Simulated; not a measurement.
**SrCd across functionals**

```
Sr Cd
1.0
     4.03563    0.00000    0.00000
     0.00000    4.03563    0.00000
     0.00000    0.00000    4.03563
Sr Cd
1 1
Direct
  0.50000 0.50000 0.50000
  0.00000 0.00000 0.00000
```

Atoms are numbered in the order listed.

Structure from Materials Project entry mp-30496 (possibly hypothetical), not relaxed further.

One fixed cell is solved with several functionals by frozen-core PAW, scalar-relativistically. A positive pressure means that the functional wants a larger cell.

The PAW files were made with PBE; their cores are remade for each functional.

Settings: a Γ-centred 9×9×9 k mesh, Fermi–Dirac smearing of 0.05 eV, cutoff 500 eV, no spin polarisation; the PAW files were made with PBE, and the program remakes their frozen cores for this functional.

Cutoffs: r²SCAN 500 eV, LDA 420 eV, PBEsol 420 eV, PBE 420 eV.

```
setting  P (GPa)  lowest level at Γ above −25 eV, from the valence-band top or, without a gap, the Fermi level (eV)
 r²SCAN     0.08                                                                                             -18.53
    LDA    -2.67                                                                                             -17.71
 PBEsol    -1.14                                                                                             -17.70
    PBE     0.63                                                                                             -17.80
```

Time and hardware: 4 timed runs behind this (inputs of 2 atoms) took 3 to 18 s of wall time each, on one thread (processor not recorded). The program was a development build.
